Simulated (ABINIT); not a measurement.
Mo2C:

```
Mo C
1.0
     3.05605    0.00000    0.00000
    -1.52802    2.64662    0.00000
     0.00000    0.00000    4.63896
Mo C
2 1
Direct
  0.66667 0.33333 0.75023
  0.33333 0.66667 0.24977
  0.00000 0.00000 0.50000
```

The cell comes from a database or a generator and needn't be the stable form of this composition.

Base run:

| Item | Value |
| --- | --- |
| Program | ABINIT 10.8.3 (patched build) |
| Functional | LDA |
| Potentials or basis | PseudoDojo NC SR LDA v0.4.1 standard |
| Cutoff | 952 eV |
| k mesh | 8 × 8 × 4 |
| Occupations | fermi-dirac, width 0.05 eV |
| Spin | no spin polarisation |

Its results: band gap on the k mesh none (metal or under the smearing width); pressure -11.1 GPa; largest force 0.310 eV/Å.

Task: The run is repeated on the same cell with these changes: functional from LDA to PBEsol; potentials or basis from PseudoDojo NC SR LDA v0.4.1 standard to PseudoDojo NC SR PBEsol v0.4.1 standard; cutoff from 952 eV to 1007 eV. What comes out?

Result: Band gap on the k mesh none (metal or under the smearing width); pressure -5.7 GPa; largest force 0.212 eV/Å.

Wall times with 3 atoms in the input: LDA single point, 38 s on one thread of Intel Xeon 6975P-C (Granite Rapids); PBEsol single point, 64 s on one thread of Arm Neoverse V1. Launch command: `abinit run.abi > log 2>&1`. The times give a sense of scale, and aren't a controlled comparison. The hosts were shared with other jobs.
